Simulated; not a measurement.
**Charge transition levels of the Co on the Al site in AlGaN2, term by term**

These are results of an electronic-structure code, DFT PBE, scalar-relativistic, plane waves, PAW, not measurements. Run with 420 eV cutoff, 2×2×2 k-mesh, shifted by half a step, Gaussian smearing of 0.01 eV, collinear spin.

Host crystal, relaxed:

```cif
data_structure
_symmetry_space_group_name_H-M 'P 1'
_symmetry_Int_Tables_number 1
_cell_length_a 3.1722
_cell_length_b 3.1722
_cell_length_c 5.1428
_cell_angle_alpha 90.000
_cell_angle_beta 90.000
_cell_angle_gamma 120.000
_cell_volume 44.82
loop_
_atom_site_label
_atom_site_type_symbol
_atom_site_fract_x
_atom_site_fract_y
_atom_site_fract_z
_atom_site_occupancy
Al1 Al 0.00000 0.00000 0.99930 1
Ga1 Ga 0.66667 0.33333 0.49727 1
N1 N 0.66667 0.33333 0.11166 1
N2 N 0.00000 0.00000 0.62817 1
```

The Co on the Al site was set at (0.000, 0.000, 0.999) of the host cell, in a supercell of 36 sites (403 Å³), relaxed at fixed cell in each charge q. The host's Kohn–Sham gap is 2.69 eV and its static dielectric constant 9.7 (mean). For each charge: the supercell's free energy over the neutral one with q electrons exchanged at the valence band top, F(q) − F(0) + qE_v; the image-charge term; and the term that aligns the potential far from the defect with the host's.

| q | F(q) − F(0) + qE_v (eV) | image charge (eV) | alignment (eV) |
| --- | --- | --- | --- |
| +1 | -0.814 | 0.286 | 0.116 |
| 0 | 0.000 | 0.000 | 0.000 |
| -1 | 1.306 | 0.286 | -0.212 |

Problem. Add the terms and find the levels between neighbouring charges, ε(q/q′) = [A(q′) − A(q)]/(q − q′), with and without the two corrections.

Solution. A(q): -0.412 eV for +1, 0.000 eV for 0, 1.380 eV for -1.
```
 level corrected (eV over E_v) uncorrected (eV)
(+1/0)                     0.41              0.81
(0/-1)                     1.38              1.31
```

As a check, a point charge in a simple cubic cell of this volume has q²αe²/(2εL) = 0.285 q² eV (e² = 14.40 eV Å, α = 2.837, L = 7.39 Å); the shape of the real cell and the anisotropy of ε can change it somewhat. The term grows as q², so it pushes donor levels down and acceptor levels up. The program doubts the alignment for q = +1, -1, so levels beside it are uncertain by about that term.

Problem. Which of these charges is lowest with the Fermi level at the valence band top, at mid-gap and at the conduction band bottom?

Solution. The line A(q) + qE_F that lies lowest gives the charge: +1 at E_F = 0.00 eV, 0 at E_F = 1.34 eV, -1 at E_F = 2.69 eV. In charge +1, 0 the cell has partly filled levels, from a carrier spread over the host's bands, a defect level that the small cell broadens into a band, or a degenerate defect level that the symmetric start can't split, so the levels beside it are doubtful. Charges beyond those computed could lie lower near the band edges.

Problem. The neutral defect forms at 4.85 eV with atoms taken from and returned to the elements. What are the formation energies at those three Fermi levels, and what share of sites would hold the defect at 1200 K with E_F at mid-gap, if the host still stood at that temperature?

Solution. E_f = E_f(0) + A(q) + qE_F = 4.43, 4.85, 3.54 eV. In the dilute limit the share is exp(−E_f/k_BT) = exp(−4.847/0.1034) = 4.4×10⁻²¹, leaving out degeneracy and vibrational entropy. Both elements stand at their elemental potentials, a limit that the host or competing compounds often put out of reach. The small cell and the narrow Kohn–Sham gap leave errors of tenths of an eV or more, which change the share by orders of magnitude.

Time and hardware: 8 of the runs behind this needed 1.9 to 99 s of wall time each (median 36 s), on 1 to 4 threads of Arm Neoverse V1 (where recorded). Of these: PBE single point, 8.2 s on 4 threads; PBE relaxation (3 runs), 84 to 99 s each on 4 threads. Launch command of the longest: `dft run input.yaml --threads 4 --pin off --max-ram 6144MiB --backend cpu --events-out ev --progress --plain --runs-dir out`. The times give a sense of scale, and aren't a controlled comparison. Some machines were shared with other jobs. The program was a development build.
